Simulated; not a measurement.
Runs of the program on CoH. The structure is cubic, space group Fm-3m (No. 225). Conventional cell: a = 3.686 Å, b = 3.686 Å, c = 3.686 Å, α = 90.00°, β = 90.00°, γ = 90.00°. Co (site symmetry m-3m) is surrounded by 6 H at 1.84 Å. H (site symmetry m-3m) is surrounded by 6 Co at 1.84 Å. The cell comes from a database or a generator and needn't be the stable form of this composition.

| spin | fixed moment (μB) | pressure (GPa) | moment (μB) |
| --- | --- | --- | --- |
| collinear, ferromagnetic start | 3.0 | 58.6 | 3.00 |
| collinear, ferromagnetic start | 0.5 | -1.0 | 0.50 |
| collinear, ferromagnetic start | 2.0 | (a) | 2.00 |
| collinear, ferromagnetic start | 4.0 | 105.6 | 4.00 |
| collinear, program default start | 0.0 | -1.5 | 0.00 |

Alike in all rows: task single point; level PBE; potentials or basis built-in PAW; cell as given; k mesh 10 × 10 × 10; cutoff (eV) 420; smearing fermi-dirac 0.05 eV.

**Question.** Estimate the missing entries.

**Answer.** (a) 18.2.

Caveats: the total moment is fixed, so each spin has its own Fermi level; the thresholds are loose for stress; the pressure on the cell as given is tens of GPa (some runs).

Timing: 5 timed runs behind this (PBE single point; inputs of 2 atoms) took 0.44 to 0.9 s of wall time each (median 0.75 s), on 2 threads of Arm Neoverse V2. Launch command: `dft run input.yaml --threads 2 --pin off --max-ram 5632MiB --backend cpu --events-out ev --progress --plain --runs-dir out`. The hosts were shared with other jobs. The program was a development build.
